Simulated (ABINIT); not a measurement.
# HfMoC2: single point with PBE

The system is HfMoC2.

```
Hf Mo C
1.0
     3.19142    0.00000    0.00000
     0.00000    3.19142    0.00000
     0.00000    0.00000    4.48516
Hf Mo C
1 1 2
Direct
  0.00966 0.93655 0.97925
  0.49678 0.52115 0.50692
  0.99678 0.02115 0.50692
  0.49678 0.52115 0.00692
```

The cell comes from a database or a generator and needn't be the stable form of this composition.

```yaml
Program: ABINIT 10.8.3 (patched build)
Task: single point
Functional: PBE
Potentials_or_basis: unnamed-code PAW PBE default generated set, frozen core
Cutoff: 327 eV
k_mesh: 6 × 6 × 4
Occupations: fermi-dirac, width 0.05 eV
Spin: no spin polarisation
```

```json
{"Largest force": "4.622 eV/Å", "Band gap on the k mesh": "none (metal or under the smearing width)"}
```

Forces on the atoms (eV/Å):
```
Hf  -0.877  3.889  2.340
Mo   0.146 -0.682 -0.637
C    0.093 -0.573 -1.351
C    0.637 -2.634 -0.352
```

Levels at points of the mesh, in eV from the Fermi level:
```csv
k point,band 20,band 21,band 22,band 23,band 24,band 25,band 26,band 27,band 28,band 29
"(0.00, 0.00, 0.00)",-2.18,-1.47,-1.34,-1.20,-0.77,-0.52,-0.21,-0.12,0.84,2.03
"(0.50, 0.00, 0.00)",-4.69,-4.20,-3.75,-3.06,-0.34,0.99,1.26,3.03,4.48,4.81
"(0.00, 0.50, 0.00)",-4.90,-4.50,-3.58,-3.31,-0.51,0.95,2.07,2.82,3.62,4.74
"(0.50, 0.50, 0.00)",-3.78,-3.77,-1.28,-1.04,-1.01,-0.89,1.17,1.43,2.70,4.51
"(0.00, 0.00, 0.50)",-3.61,-3.19,-2.26,-1.76,-1.54,-0.26,-0.14,1.56,2.66,3.77
"(0.50, 0.00, 0.50)",-5.16,-5.12,-3.95,-3.83,1.02,1.08,1.77,3.73,5.00,5.35
"(0.00, 0.50, 0.50)",-5.19,-5.12,-4.26,-3.98,1.07,1.09,1.82,4.46,4.83,5.62
"(0.50, 0.50, 0.50)",-4.13,-4.04,-4.00,-3.90,0.99,1.09,1.43,2.85,3.08,3.97
```

Run time: 76 s on 1 thread of AMD EPYC 9R45 96-Core Processor (Zen 5), on a shared host, peak memory 0.29 GiB.

Caveat: the atomic spheres overlap; forces of over 1 eV/Å show positions far from the minimum, so gaps and moduli don't describe the material at rest. Spin-orbit coupling is left out, which matters for the levels of Hf.
